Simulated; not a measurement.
Input and command of a calculation (plane waves; scalar-relativistic PAW potentials unless the input names others):

```yaml
crystal:
  lattice:
    - [2.7703698751, -6.77854e-05, 0.0255056007]
    - [-1.3852436415, 2.3993123679, 0.0]
    - [1.4079788366, 0.8128969603, 2.4952038891]
  atoms:
    - { symbol: Au, position: [0.0, 0.0, 0.0] }
basis:
  ecutwfc: 420
kpoints:
  mp_grid: { grid: [15, 15, 14] }
hamiltonian:
  xc: pbesol
scf:
  occupations: { method: gaussian, width: 0.1 }
  max_iter: 5
output:
  forces: true
  eigenvalues: true
  stress: true
```

```bash
dft run input.yaml --threads 2 --pin off --max-ram 5120MiB --backend cpu --events-out ev --progress --plain --runs-dir out
```

Abridged log:
```
Pseudopotentials: kind: paw
Pseudopotential: Au, paw, valence charge 19, recommended cutoff 420 eV (normal)
Functional definition: PBEsol
Crystal: 1 atom, lattice volume = 16.470 Å³
Basis set: ecut = 420 eV, 323 PW (Γ), exchange–correlation on 40×40×40 points (8 copies of the dense FFT grid, shifted against one another)
Bands: 14, of which v1, the nominal top of the filled ones, is band 10 counted from 1 (9 counted from 0)
Symmetry: 4 space group operations
Space group: C2/m (ITA 12), of the structure as read, at distance tolerance 2.5e-5 Å
k-points: 848 of 3150
Initial density: superposition of atomic densities (neutral atoms: chi_scale 0, normalization atom), corrected by the library's trained network
Initial wavefunctions: pseudopotential atomic-orbital guess
Functional: x = pbesol(κ = 0.804, μ = 0.12345679), c = pbesol(β = 0.046)
SCF iter   1: F=—  HF=-13007.060855 eV  |F-HF|=—  |Δ(HF+E_count)|=         —  Δρ=6.08e-3  dr2=5.46e-3  ethr=1.77e-3  ⟨swp⟩=4.6  Hψ=59737  notcnv=0
SCF iter   2: F=—  HF=-13007.059570 eV  |F-HF|=—  |Δ(HF+E_count)|=   1.29e-3  Δρ=2.76e-3  dr2=1.05e-3  ethr=2.87e-5  ⟨swp⟩=1.0  Hψ=18686  notcnv=0
SCF iter   3: F=—  HF=-13007.059272 eV  |F-HF|=—  |Δ(HF+E_count)|=   2.98e-4  Δρ=3.62e-4  dr2=8.11e-6  ethr=5.53e-6  ⟨swp⟩=3.4  Hψ=66860  notcnv=0
SCF iter   4: F=—  HF=-13007.059280 eV  |F-HF|=—  |Δ(HF+E_count)|=   8.12e-6  Δρ=6.01e-5  dr2=3.52e-7  ethr=4.27e-8  ⟨swp⟩=1.9  Hψ=41441  notcnv=0
SCF iter   5: F=-13007.059280 eV  HF=-13007.059280 eV  |F-HF|=3.88e-9  |Δ(HF+E_count)|=   9.87e-8  Δρ=8.19e-6  dr2=1.98e-9  ethr=5.26e-10  ⟨swp⟩=4.8  Hψ=49390  notcnv=0
SCF 1 converged in 5 iterations: F = -13007.059280 eV  dr2 = 1.98e-9
SCF converged after 5 iterations
Free energy (F): -13007.059280 eV
Harris-Foulkes:  -13007.059280 eV  (|F-HF|=3.88e-9)
Internal energy: -13007.057877 eV  (E = F + TS)
E sigma→0 (E₀):  -13007.058578 eV
Entropy (-TS):   -0.001403 eV (-1.403 meV/atom)
Fermi energy:    21.383760 eV
--- Forces (eV/Å), atoms counted from 1 ---
  atom   1  Au     0.00000000     0.00000000     0.00000000
--- Stress (GPa, compression-positive) ---
       12.408703      -0.137472       0.106778
       -0.137472      12.567442       0.061649
        0.106778       0.061648      -0.040266
  P = ⅓ Tr σ = 8.3120 GPa (83.120 kbar)
```

One setting here is unusual or wrong in general: too few SCF iterations (scf.max_iter: not typed → 5). For this cell it did little harm to the result: the run converged in 5 SCF iterations with an energy at zero smearing within 0.01 meV/atom of the reference's, pressure 8.31 GPa, largest force 0.000 eV/Å, no gap on the mesh. A reference run on usual settings, whose relaxation ended at this geometry, converged, and the end of its own relaxation has pressure 8.31 GPa, largest force 0.000 eV/Å, no gap on the mesh (its cell was held, or driven to that pressure on purpose).

It took 4.3 s on 2 threads of AMD EPYC 7R43 64-Core Processor (Zen 3) (shared host), peak memory 0.49 GiB.